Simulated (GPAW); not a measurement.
Crystal: MnPt3.

```xyz
4
Lattice="3.9000 0.0000 0.0000 0.0000 3.9000 0.0000 0.0000 0.0000 3.9000" Properties=species:S:1:pos:R:3 pbc="T T T"
Pt    1.9500    1.9500    0.0000
Pt    1.9500    0.0000    1.9500
Pt    0.0000    1.9500    1.9500
Mn    0.0000    0.0000    0.0000
```

* Program: GPAW 26.7.0
* Task: relaxation of cell and atoms
* Functional: PBEsol
* Potentials or basis: PAW data sets generated in the run's folder for this functional
* Cutoff: 600 eV
* Basis: pw
* k mesh: 5 × 5 × 5
* Occupations: fermi-dirac, width 0.05 eV
* Spin: collinear spin, ferromagnetic start
* Starting moments: [0.0, 0.0, 0.0, 4.0] μB

At the start: pressure -4.5 GPa; volume 14.83 Å³/atom.

Problem. How do energy, volume and symmetry change on relaxing?

Solution. Over 3 steps the energy falls by 4.4 meV/atom and the volume is 14.52 Å³/atom (-2.1 %); space group Pm-3m (No. 221, to 0.05 Å); moment 4.08 μB per cell.

The path:
```csv
step,energy change (eV),largest force (eV/Å),pressure (GPa),volume (Å³)
1,0.0000,0.0000,-4.53,59.32
2,-0.0068,0.0000,-3.57,59.05
3,-0.0175,0.0000,0.16,58.10
```

Final structure:
```
Pt Mn
1.0
     3.87299    0.00000    0.00000
     0.00000    3.87299    0.00000
     0.00000    0.00000    3.87299
Pt Mn
3 1
Cartesian
  1.9365 1.9365 0.0000
  1.9365 0.0000 1.9365
  0.0000 1.9365 1.9365
  0.0000 0.0000 0.0000
```

Caveat: each step starts from the last one's moments, so a moment once lost doesn't come back; the real-space grid changes only in steps as the cell moves.

The PBEsol cell relaxation behind this (4 atoms in its input) took 3.1 min of wall time on one thread of Arm Neoverse V1. The host was shared with other jobs, which can slow a run.
